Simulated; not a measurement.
**Stability checks on a candidate for Mo3Ir**

It was relaxed at this level from a Materials Project cell.

Theory: DFT PBE, scalar-relativistic, plane waves, PAW. Plane waves to 420 eV, an 8×8×8 mesh through Γ for the 8-atom cell and 0.10 eV Gaussian smearing; no spin polarisation.

```cif
data_structure
_symmetry_space_group_name_H-M 'P 1'
_symmetry_Int_Tables_number 1
_cell_length_a 4.9897
_cell_length_b 4.9897
_cell_length_c 4.9897
_cell_angle_alpha 90.000
_cell_angle_beta 90.000
_cell_angle_gamma 90.000
_cell_volume 124.23
loop_
_atom_site_label
_atom_site_type_symbol
_atom_site_fract_x
_atom_site_fract_y
_atom_site_fract_z
_atom_site_occupancy
Mo1 Mo 0.50000 0.25000 0.00000 1
Mo2 Mo 0.50000 0.75000 0.00000 1
Mo3 Mo 0.25000 0.00000 0.50000 1
Mo4 Mo 0.75000 0.00000 0.50000 1
Mo5 Mo 0.00000 0.50000 0.25000 1
Mo6 Mo 0.00000 0.50000 0.75000 1
Ir1 Ir 0.50000 0.50000 0.50000 1
Ir2 Ir 0.00000 0.00000 0.00000 1
```

Energies over the elements count from the elements' standard structures at the same level, with no fitted energy shifts.

Q: These tests were run: energy against the elements; random kick, then relaxation without symmetry; phonons at Γ; elastic tensor. What do they show?

A:

| test | result |
| --- | --- |
| energy against the elements | −0.10 eV/atom |
| random kick, then relaxation without symmetry | returns |
| phonons at Γ | lowest optical mode 86 cm⁻¹ |
| elastic tensor | least eigenvalue 80 GPa |

It fails none of these tests. Competing phases weren't compared here. Phonons away from Γ weren't computed.

Spin–orbit coupling, which can matter for Ir, is left out. The kick test ran on a coarse mesh. The run for the phonons used an 8×8×8 k mesh and Fermi–Dirac smearing of 0.15 eV. The run for the elastic tensor used an 8×8×8 k mesh and Fermi–Dirac smearing of 0.15 eV.

Wall times, where recorded: PBE single point (2 runs, 8 atoms), 3.5 to 17 s each; PBE cell relaxation (8 atoms), 75 s; PBE elastic-constant run (8 atoms), 9.8 min; PBE phonon run, 12 min. They ran on one thread of Intel Xeon Platinum 8488C (Sapphire Rapids). Launch command: `dft run input.yaml --threads 1 --pin off --max-ram 2560MiB --backend cpu --events-out ev --progress --plain --runs-dir out`. The times give a sense of scale, and aren't a controlled comparison. The hosts were shared with other jobs. The program was a development build.
